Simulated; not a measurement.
## Levels at Γ against strain in Li₂S

```
CELL_PARAMETERS angstrom
0.00000 2.85400 2.85400
2.85400 0.00000 2.85400
2.85400 2.85400 0.00000
ATOMIC_POSITIONS crystal
Li 0.25000 0.25000 0.25000
Li 0.75000 0.75000 0.75000
S 0.00000 0.00000 0.00000
```

Atom numbers follow the list: Li1, Li2, S3.

The cell comes from COD entry 1010874, which wasn't checked; take it as a given geometry.

Level of theory: DFT, LDA, all-electron LAPW, scalar-relativistic.

Settings: a Γ-centred 7×7×7 k mesh, Fermi–Dirac smearing of 0.02 eV, basis error target 1 meV/atom, no spin polarisation.

The strain is applied along the Cartesian axes of the cell as listed (γ is the engineering shear, twice εxy = εyz = εzx). Fractional coordinates are held (clamped ions).

Only quantities that a quadratic follows smoothly over the whole series are listed; rougher ones are left out.

```
      γ  singlet less doublet of the top filled triplet at Γ (eV)
-0.0200                                                     0.069
 0.0000                                                     0.000
 0.0100                                                    -0.039
 0.0200                                                    -0.082
```

(1) Fit the series and give the slopes at zero strain.

(2) One run, at γ = -0.0100, is withheld. Predict its row.

## Answers

(1) Least-squares fits y = p0 + p1 x + p2 x² to the rows give singlet less doublet of the top filled triplet at Γ (eV): p1 = -3.77, p2 = -17. These are clamped-ion slopes; letting the atoms relax inside the sheared cell changes them.

(2) The fits give 0.036; the run gave 0.036.

Time and hardware: 5 timed runs behind this (inputs of 3 atoms) took 4.7 to 6.8 s of wall time each (median 5 s), on one thread of Arm Neoverse V2. Launch command: `dft run input.yaml --threads 1 --pin off --max-ram 4096MiB --backend cpu --events-out ev --progress --plain --runs-dir out`. The hosts were shared, and the program was a development build.
